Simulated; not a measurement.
# Band structure of BeCo

```xyz
2
Lattice="2.6060 0.0000 0.0000 0.0000 2.6060 0.0000 0.0000 0.0000 2.6060" Properties=species:S:1:pos:R:3 pbc="T T T"
Be    0.0000    0.0000    0.0000
Co    1.3030    1.3030    1.3030
```

Atoms are numbered in the order listed.

The conventional cell has a = 2.606 Å, b = 2.606 Å, c = 2.606 Å, α = 90.00°, β = 90.00°, γ = 90.00°. Be (atom 1) has 8 Co at 2.26 Å as nearest neighbours. Co (atom 2) is surrounded by 8 Be at 2.26 Å.

The geometry is COD entry 9008806, unchecked; take it as a test cell.

The magnetic state is the one reached from the start moments; no search over orders was made, so it needn't be the ground state.

These are results of DFT, PBE, all-electron LAPW, scalar-relativistic, not measurements.

Sampling and basis: a Γ-centred 16×16×16 k mesh, Fermi–Dirac smearing of 0.05 eV, basis error target 1 meV/atom, spin-polarised from start moments Co2 2 μB, ending with a cell moment of 0.40 μB.

Points in fractions of the reciprocal vectors of this cell: Γ (0, 0, 0), X (0, 0.5, 0), M (0.5, 0.5, 0), R (0.5, 0.5, 0.5). The path joins them by straight lines in the order Γ–X–M–Γ–R–X–R–M; legs that retrace an earlier one aren't tabulated. Energies are in eV from the Fermi level.

**Question.** Metal or insulator at this level of theory?

**Answer.** No gap opens: metallic or semimetallic.

**Question.** Tabulate bands 6 to 13 of the spin-up channel, counted from the lowest band of the run, along the path.

**Answer.** 
| k (1/Å) | point | band 6 | band 7 | band 8 | band 9 | band 10 | band 11 | band 12 | band 13 |
| --- | --- | --- | --- | --- | --- | --- | --- | --- | --- |
| 0.00 | Γ | -9.55 | -2.79 | -2.79 | -0.29 | -0.29 | -0.29 | 7.61 | 7.61 |
| 0.30 |  | -9.24 | -2.76 | -2.72 | -0.49 | -0.49 | -0.28 | 6.06 | 8.12 |
| 0.60 |  | -8.34 | -2.82 | -2.56 | -0.93 | -0.93 | -0.24 | 3.54 | 9.47 |
| 0.90 |  | -7.01 | -3.38 | -2.38 | -1.31 | -1.31 | -0.21 | 1.76 | 11.23 |
| 1.21 | X | -5.98 | -4.17 | -2.31 | -1.46 | -1.46 | -0.19 | 1.21 | 12.34 |
| 1.51 |  | -5.62 | -4.20 | -2.19 | -1.42 | -1.40 | -0.32 | 1.19 | 10.57 |
| 1.81 |  | -4.61 | -4.25 | -1.88 | -1.35 | -1.24 | -0.62 | 1.09 | 8.56 |
| 2.11 |  | -4.28 | -3.23 | -1.54 | -1.32 | -1.08 | -0.90 | 0.79 | 7.33 |
| 2.41 | M | -4.29 | -2.41 | -1.33 | -1.33 | -1.01 | -1.01 | 0.44 | 6.25 |
| 2.84 |  | -4.83 | -3.19 | -1.80 | -1.40 | -1.02 | -0.91 | 1.38 | 6.65 |
| 3.26 |  | -7.15 | -2.67 | -2.36 | -1.46 | -0.90 | -0.65 | 3.37 | 6.71 |
| 3.69 |  | -8.93 | -2.69 | -2.68 | -0.71 | -0.54 | -0.40 | 5.92 | 7.17 |
| 4.12 | Γ | -9.55 | -2.79 | -2.79 | -0.29 | -0.29 | -0.29 | 7.61 | 7.61 |
| 4.64 |  | -8.61 | -2.62 | -2.62 | -0.77 | -0.63 | -0.63 | 6.39 | 6.39 |
| 5.16 |  | -6.12 | -2.48 | -2.48 | -1.18 | -1.18 | -1.09 | 5.18 | 5.18 |
| 5.68 |  | -4.22 | -3.46 | -3.46 | -0.25 | -0.25 | 1.34 | 5.20 | 5.20 |
| 6.20 | R | -3.97 | -3.97 | -3.97 | 0.48 | 0.48 | 6.60 | 6.60 | 6.60 |
| 6.63 |  | -4.05 | -3.66 | -3.63 | -0.21 | 0.10 | 3.06 | 3.36 | 7.35 |
| 7.06 |  | -4.19 | -3.76 | -2.76 | -1.31 | -0.88 | 0.79 | 1.47 | 8.20 |
| 7.48 |  | -5.28 | -4.21 | -2.06 | -1.84 | -0.86 | -0.47 | 1.21 | 10.05 |
| 7.91 | X | -5.98 | -4.17 | -2.31 | -1.46 | -1.46 | -0.19 | 1.21 | 12.34 |
| 9.61 | R | -3.97 | -3.97 | -3.97 | 0.48 | 0.48 | 6.60 | 6.60 | 6.60 |
| 9.92 |  | -4.02 | -3.79 | -3.79 | -0.04 | 0.47 | 4.29 | 4.29 | 6.52 |
| 10.22 |  | -4.14 | -3.25 | -3.25 | -1.14 | 0.46 | 2.14 | 2.14 | 6.38 |
| 10.52 |  | -4.25 | -2.37 | -2.37 | -2.06 | 0.33 | 0.33 | 0.44 | 6.28 |
| 10.82 | M | -4.29 | -2.41 | -1.33 | -1.33 | -1.01 | -1.01 | 0.44 | 6.25 |

Timing: the run behind this (2 atoms in its input) took 40 s on one thread (processor not recorded). The program was a development build.
